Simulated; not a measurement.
**Trial inputs on CdO**

The reference input for the program (plane-wave DFT with PAW):

```yaml
crystal:
  lattice:
    - [0.0, 2.3609927699, 2.3609927699]
    - [2.3609927699, 0.0, 2.3609927699]
    - [2.3609927699, 2.3609927699, 0.0]
  atoms:
    - { symbol: Cd, position: [0.0, 0.0, 0.0] }
    - { symbol: O, position: [0.5, 0.5, 0.5] }
basis:
  ecutwfc: 420
kpoints:
  mp_grid: { grid: [6, 6, 6] }
hamiltonian:
  xc: pbe
scf:
  occupations: { method: gaussian, width: 0.1 }
output:
  forces: true
  stress: true
  eigenvalues: true
```

Command:

```bash
dft run input.yaml --threads 1 --pin off --max-ram 1331MiB --backend cpu --events-out ev --progress --plain --runs-dir out
```

The run converges in 6 SCF iterations on 16 irreducible k-points: pressure 3.95 GPa, no gap.

Settings here are deliberately varied, not converged. Each trial's input is given as a difference from the reference's; energies are extrapolated to zero smearing where there is one, and pressure is positive in compression. Charged cells sit in a uniform background, and their pressures hang on that convention.

Trial 1:

```diff
+total_charge: -0.1
 basis:
-  ecutwfc: 420
+  ecutwfc: "39 Ry"
 kpoints:
-  mp_grid: { grid: [6, 6, 6] }
+  mp_grid: { grid: [2, 2, 2] }
 hamiltonian:
-  xc: pbe
+  xc: pbesol
 scf:
-  occupations: { method: gaussian, width: 0.1 }
+  occupations: { method: tetrahedron }
+  max_iter: 20
 output:
+  dos: {}
```

The run converges in 7 SCF iterations on 3 irreducible k-points: pressure 6.36 GPa (with the neutralising background of the charged cell), no gap. It warns that the printed bands weren't solved further after the SCF; that forces and stress under tetrahedra may miss the energy's slope.

Trial 2:

```diff
-basis:
-  ecutwfc: 420
+basis: {}
 kpoints:
+  band_path: { path: [[0, 0, 0], [0.5, 0, 0], [0.5, 0.5, 0.5]], npoints: 4 }
 hamiltonian:
-  xc: pbe
+  xc: blyp
 scf:
-  occupations: { method: gaussian, width: 0.1 }
+  occupations: { method: tetrahedron_uncorrected }
+  lower_state_search: "off"
+  max_iter: 30
+  convergence: { dr2_threshold: "1e-6 eV" }
```

The run converges in 6 SCF iterations on 16 irreducible k-points: pressure 9.33 GPa, no gap. It warns that the printed bands weren't solved further after the SCF; that the SCF threshold is loose for the forces; that the SCF threshold is loose for the stress.

Trial 3:

```diff
 crystal:
+  cell: [4, 4, 4]
 hamiltonian:
-  xc: pbe
+  xc: lda
 scf:
+  max_iter: 58
```

The program refuses the input:

```text
Error: YAML parse error: error: line 9 column 3: unknown field `cell`, expected one of checkpoint, saddle_side, structure_sha256, lattice, periodic, space_group, setting, atoms, reduce_to_primitive, conventional_axes, supercell, defects, symmetry, host
```

Next try, without the unknown key:

```diff
 crystal:
-  cell: [4, 4, 4]
```

The run converges in 6 SCF iterations on 16 irreducible k-points: pressure -7.97 GPa, no gap.

Trial 4:

```diff
 kpoints:
-  mp_grid: { grid: [6, 6, 6] }
+  mp_grid: { kspacing: 1.3 }
 hamiltonian:
-  xc: pbe
+  xc: pw92
 output:
+  populations: true
+relax:
+  adjacent_minimum: "off"
+  f_tol: 0.09
+  max_steps: 5
```

The relaxation ends after 1 step and 6 SCF iterations, 0.00 meV per atom in free energy under its start, at 13.16 Å³/atom: pressure -0.44 GPa, no gap. It warns that the SCF threshold is loose for the stress.

Trial 5:

```diff
 crystal:
+  symmetry: { detect: true }
 basis:
-  ecutwfc: 420
+  ecutwfc: "32 Ry"
 kpoints:
-  mp_grid: { grid: [6, 6, 6] }
+  mp_grid: { kspacing: 0.53 }
```

The run converges in 6 SCF iterations on 10 irreducible k-points: energy 0.58 meV per atom above the reference, pressure 4.04 GPa, no gap.

Trial 6:

```diff
 kpoints:
-  mp_grid: { grid: [6, 6, 6] }
+  mp_grid: { kspacing: 1.1 }
 hamiltonian:
-  xc: pbe
+  xc: rpbe
+  dispersion: d4
 scf:
+  lower_state_search: "off"
```

The run converges in 6 SCF iterations on 4 irreducible k-points: pressure 2.72 GPa, no gap.

Trial 7:

```diff
 basis:
+  precision: f64
 scf:
-  occupations: { method: gaussian, width: 0.1 }
+  occupations: { method: cold, width: "0.01 Ry" }
 output:
+  efg: {}
```

The run converges in 4 SCF iterations on 16 irreducible k-points: energy 0.75 meV per atom above the reference, pressure 3.93 GPa, no gap. It warns that field gradients leave spin–orbit coupling out.

Trial 8:

```diff
 kpoints:
-  mp_grid: { grid: [6, 6, 6] }
+  mp_grid: { kspacing: 1.3 }
 hamiltonian:
-  xc: pbe
+  xc: pbesol
 scf:
+  n_extra_bands: 5
```

The run converges in 6 SCF iterations on 3 irreducible k-points: pressure 4.80 GPa, no gap.

Wall time of the runs with 2 atoms in the input, where recorded: LDA relaxation, 1.3 s; PBEsol single point (2 runs), 1.6 to 2.1 s each; PBE single point (3 runs), 1.7 to 2.8 s each; LDA single point, 2.2 s; RPBE+D4 single point, 2.2 s; BLYP single point, 2.5 s. They ran on one thread (processor not recorded). The times give a sense of scale, and aren't a controlled comparison. The program was a development build.
